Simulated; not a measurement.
Runs of the program on AlNi3. The structure is cubic, space group Pm-3m (No. 221). The conventional cell has a = 3.523 Å, b = 3.523 Å, c = 3.523 Å, α = 90.00°, β = 90.00°, γ = 90.00°. Ni (site symmetry 4/mmm) is surrounded by 8 Ni at 2.49 Å and 4 Al at 2.49 Å. Al (site symmetry m-3m) has 12 Ni at 2.49 Å as nearest neighbours. The cell is a database's computed one.

```csv
task,level,cell,cutoff (eV),pressure (GPa),moment (μB),V0 of scaled cells (Å³/atom),B0 (GPa)
relaxation of cell and atoms,PBEsol,relaxed to 20 GPa,-,20.0,0.55,-,-
relaxation of cell and atoms,PBEsol,relaxed to 30 GPa,-,30.0,0.49,-,-
relaxation of cell and atoms,PBEsol,relaxed to 5 GPa,-,5.0,(a),-,-
equation of state,LDA,as given,-,-,-,10.53,221
relaxation of cell and atoms,PBEsol,relaxed to 10 GPa,-,10.0,(c),-,-
equation of state,r2SCAN,as given,-,-,-,10.96,(b)
relaxation of cell and atoms,PBEsol,relaxed,-,0.0,0.66,-,-
band structure,PBEsol,as given,286,-0.7,0.67,-,-
band structure,LDA,as given,287,-7.5,0.50,-,-
band structure,r2SCAN,as given,286,0.6,(d),-,-
```

Alike in all rows: potentials or basis all-electron LAPW, scalar-relativistic; spin collinear, ferromagnetic start; k mesh 8 × 8 × 8; smearing fermi-dirac 0.05 eV; basis error allowed 0.002 eV/atom.

**Question.** Fill in the values left out.

**Answer.** (a) 0.64; (b) 201; (c) 0.61; (d) 0.88.

Runs at the PBE level aren't shown here.

Wall times with 4 atoms in the input: PBEsol band structure, 31 s; LDA band structure, 32 s; r2SCAN band structure, 47 s; PBEsol cell relaxation (5 runs), 43 to 74 s each; LDA equation of state, 1.8 min; r2SCAN equation of state, 3 min. They ran on 4 threads of Arm Neoverse N1 or Arm Neoverse V1. Each time covers all that its run computed. The hosts were shared, so the times are rough. The program was a development build.
